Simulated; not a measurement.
# Re₂C: experiment and calculation

**The experiment to reproduce.**

From “Novel rhenium carbides at 200 GPa”, 2020, arxiv:2002.01221, for a bulk crystal of Re2C: bulk modulus 375 ± 15 GPa.

How close the calculation comes is told below.

Method: DFT r2SCAN, scalar-relativistic, plane waves, PAW.

Plane waves to 500 eV, a k mesh through Γ of 12×12×4 on the computed 6-atom cell and Gaussian smearing (0.10 eV); no spin polarisation.

Relaxed structure, symmetry kept:

```cif
data_structure
_symmetry_space_group_name_H-M 'P6_3/mmc'
_symmetry_Int_Tables_number 194
_cell_length_a 2.8467
_cell_length_b 2.8467
_cell_length_c 9.8420
_cell_angle_alpha 90.000
_cell_angle_beta 90.000
_cell_angle_gamma 120.000
_cell_volume 69.07
loop_
_atom_site_label
_atom_site_type_symbol
_atom_site_symmetry_multiplicity
_atom_site_Wyckoff_symbol
_atom_site_fract_x
_atom_site_fract_y
_atom_site_fract_z
_atom_site_occupancy
Re1 Re 4 f 0.33333 0.66667 0.60827 1
C1 C 2 c 0.33333 0.66667 0.25000 1
```

| Item | Value |
| --- | --- |
| Space group | P6_3/mmc (No. 194) |
| Volume per atom | 11.51 Å³ |
| Formation energy from the elements' standard states (uncorrected) | -0.089 eV/atom |
| Generalised Kohn–Sham band gap | none (metal) |
| Density of states at the Fermi level | 1.40 states/eV per cell |
| Löwdin character within 0.5 eV of the Fermi level | Re 5d 86 %, C 2p 11 % |
| Bulk modulus | 421 GPa |
| Its pressure derivative | 4.4 |

Spin-orbit coupling is left out, which matters for the bands of heavy elements.

Against the measured bulk modulus of Re2C, 375 GPa (the paper above), the calculated 421 GPa is off by +12.2 %. The calculation is for 0 K without zero-point motion.

Cost: 9 runs of about 23 core-minutes in all, on Intel Xeon Processor @ 2.50GHz (Skylake/Cascade Lake) (shared hosts).